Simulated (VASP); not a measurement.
BaSrO2:

```
CELL_PARAMETERS angstrom
1.91058 1.10307 6.25699
-1.91058 1.10307 6.25699
0.00000 -2.20615 6.25699
ATOMIC_POSITIONS crystal
Ba 0.00000 0.00000 0.00000
Sr 0.50000 0.50000 0.50000
O 0.75550 0.75550 0.75550
O 0.24450 0.24450 0.24450
```

The cell comes from a database or a generator and needn't be the stable form of this composition.

```yaml
Program: VASP 6.6.1
Task: relaxation of cell and atoms
Functional: PBEsol
Potentials_or_basis: VASP PAW PBE potentials, release 64 (Ba_sv, Sr_sv, O)
Cutoff: 600 eV
k_mesh: 9 × 9 × 9
Occupations: gaussian, width 0.02 eV
Spin: no spin polarisation
```

At the start: pressure -3.2 GPa; volume 19.78 Å³/atom.

Where does the relaxation end?

Over 5 steps the energy falls by 8.5 meV/atom and the volume is 18.96 Å³/atom (-4.1 %); space group R-3m (No. 166, to 0.05 Å).

The path:
| step | energy change (eV) | largest force (eV/Å) | pressure (GPa) | volume (Å³) |
| --- | --- | --- | --- | --- |
| 1 | 0.0000 | 0.0532 | -3.22 | 79.12 |
| 2 | -0.0287 | 0.0469 | 1.42 | 74.66 |
| 3 | -0.0340 | 0.0160 | 0.00 | 75.87 |
| 4 | -0.0341 | 0.0093 | 0.00 | 75.87 |
| 5 | -0.0341 | 0.0011 | 0.00 | 75.86 |

Final structure:
```
CELL_PARAMETERS angstrom
1.88223 1.08670 6.18124
-1.88223 1.08670 6.18124
0.00000 -2.17341 6.18124
ATOMIC_POSITIONS crystal
Ba 0.00000 0.00000 0.00000
Sr 0.50000 0.50000 0.50000
O 0.75549 0.75549 0.75549
O 0.24451 0.24451 0.24451
```

Caveat: the PAW data sets were made with another functional, which shifts forces and pressure a little.

The PBEsol cell relaxation behind this (4 atoms in its input) took 15 min of wall time on one MPI rank of Intel Xeon 6975P-C (Granite Rapids). Launch command: `mpirun -np 1 vasp_std > vasp.out`. The host was shared with other jobs, which can slow a run.
